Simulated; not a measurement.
## One structure, 3 elements: AlNi, AlPd, AlPt

Plane-wave DFT with scalar-relativistic PAW potentials, cutoff 420 eV, Γ-centred meshes chosen by cell and gap, Gaussian smearing with energies taken to zero width. Every cell was relaxed (cell and atoms) in a run of its own, within the symmetry of its start. Functional: PBE.

All members share space group Pm-3m and the same sites; only the element on one set of sites changes (Ni, Pd, Pt). Members needn't be the stable form of their composition. Energies over the elements, where given, are against the elements' standard states in the same functional (H₂, N₂, O₂ and halogens uncorrected, Hg as a solid). The first member:

Space group Pm-3m (No. 221). a = 2.893 Å, b = 2.893 Å, c = 2.893 Å, α = 90.00°, β = 90.00°, γ = 90.00°
```json
{"atom": "Al", "site": "1b", "symmetry": "m-3m", "x": "0.5000", "y": "0.5000", "z": "0.5000"}
{"atom": "Ni", "site": "1a", "symmetry": "m-3m", "x": "0.0000", "y": "0.0000", "z": "0.0000"}
```

| compound | V (Å³/atom) | a (Å) | energy over elements (eV/atom) |
| --- | --- | --- | --- |
| AlNi | 12.11 | 2.893 | -0.652 |
| AlPt | 14.76 | 3.090 | -0.917 |

Task: Predict the member with Pd.

Result: V (Å³/atom) 14.56, a (Å) 3.077, energy over elements (eV/atom) -0.861. Interpolating linearly in period between Ni and Pt would give 13.43 Å³/atom (7.7 % too small), with -0.784 eV/atom over the elements. Over the whole series the volume grows at each step down the group; all are metallic on the mesh; binding against the elements strengthens. Pt is hardly larger than Pd here (14.76 against 14.56 Å³/atom), as one expects from the lanthanide contraction and relativistic shrinking of 6s.

Spin-orbit coupling is left out, which matters for the bands of heavy elements. Spin polarisation was left out, and a magnetic state may lie lower.

Time and hardware: 7 timed runs behind this took 1.9 to 17 s of wall time each (median 4.8 s), on 1 to 4 threads of various Arm Neoverse and Intel Xeon processors (where recorded). Some hosts were shared, so the times are rough. The program was a development build.
